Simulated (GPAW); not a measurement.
Crystal: LaS.

```
CELL_PARAMETERS angstrom
0.00000 2.92700 2.92700
2.92700 0.00000 2.92700
2.92700 2.92700 0.00000
ATOMIC_POSITIONS crystal
La 0.00000 0.00000 0.00000
S 0.50000 0.50000 0.50000
```

* Program: GPAW 26.7.0
* Task: relaxation of cell and atoms
* Functional: LDA
* Potentials or basis: the program's PAW data sets (release 1.2.1) made for this functional
* Cutoff: 800 eV
* Basis: pw
* k mesh: 8 × 8 × 8
* Occupations: fermi-dirac, width 0.05 eV
* Spin: no spin polarisation

At the start: pressure -3.7 GPa; volume 25.08 Å³/atom.

Problem. How do energy, volume and symmetry change on relaxing?

Solution. Over 3 steps the energy falls by 12.2 meV/atom and the volume is 24.00 Å³/atom (-4.3 %); space group Fm-3m (No. 225, to 0.05 Å).

The path:
| step | energy change (eV) | largest force (eV/Å) | pressure (GPa) | volume (Å³) |
| --- | --- | --- | --- | --- |
| 1 | 0.0000 | 0.0000 | -3.67 | 50.15 |
| 2 | -0.0121 | 0.0000 | -2.67 | 49.54 |
| 3 | -0.0244 | 0.0000 | 0.16 | 47.99 |

Final structure:
```xyz
2
Lattice="0.0000 2.8844 2.8844 2.8844 0.0000 2.8844 2.8844 2.8844 0.0000" Properties=species:S:1:pos:R:3 pbc="T T T"
La    0.0000    0.0000    0.0000
S     2.8844    2.8844    2.8844
```

Caveat: one-centre terms of the f shell are cut off; the real-space grid changes only in steps as the cell moves.

Run time: the LDA cell relaxation behind this (2 atoms in its input) took 92 s of wall time on one thread of Arm Neoverse V1. The host was shared, so the time is rough.
